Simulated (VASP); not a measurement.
YSi:

```
Y Si
1.0
     2.14330   -5.28377    0.00000
     2.14330    5.28377    0.00000
     0.00000    0.00000    3.83365
Y Si
2 2
Direct
  0.14063 0.85937 0.75000
  0.85937 0.14063 0.25000
  0.42448 0.57552 0.75000
  0.57552 0.42448 0.25000
```

The cell is a database's computed one.

```yaml
Program: VASP 6.6.1
Task: relaxation of cell and atoms
Functional: LDA
Potentials_or_basis: VASP PAW LDA potentials, release 64 (Y_sv, Si)
Cutoff: 600 eV
k_mesh: 10 × 10 × 12
Occupations: gaussian, width 0.1 eV
Spin: no spin polarisation
```

At the start: pressure -4.8 GPa; volume 21.71 Å³/atom.

Task: Where does the relaxation end?

Result: Over 9 steps the energy falls by 17.8 meV/atom and the volume is 20.59 Å³/atom (-5.1 %); space group Cmcm (No. 63, to 0.05 Å).

Step by step:
```csv
step,energy change (eV),largest force (eV/Å),pressure (GPa),volume (Å³)
1,0.0000,0.0842,-4.80,86.83
2,-0.0207,0.0990,4.78,78.91
3,-0.0704,0.0791,-0.01,82.39
4,-0.0704,0.0795,0.09,82.31
5,-0.0710,0.0352,0.09,82.30
6,-0.0711,0.0145,0.09,82.30
7,-0.0711,0.0098,-0.07,82.43
8,-0.0711,0.0105,-0.04,82.40
9,-0.0712,0.0045,0.00,82.37
```

Final structure:
```
Y Si
1.0
     2.10121   -5.18567    0.00000
     2.10121    5.18567    0.00000
     0.00000    0.00000    3.77998
Y Si
2 2
Direct
  0.14036 0.85964 0.75000
  0.85964 0.14036 0.25000
  0.42370 0.57630 0.75000
  0.57630 0.42370 0.25000
```

Run time: the LDA cell relaxation behind this (4 atoms in its input) took 21 min of wall time on one MPI rank of Intel Xeon Platinum 8559C (Emerald Rapids). Launch command: `mpirun -np 1 vasp_std > vasp.out`. The host was shared, so the time is rough.
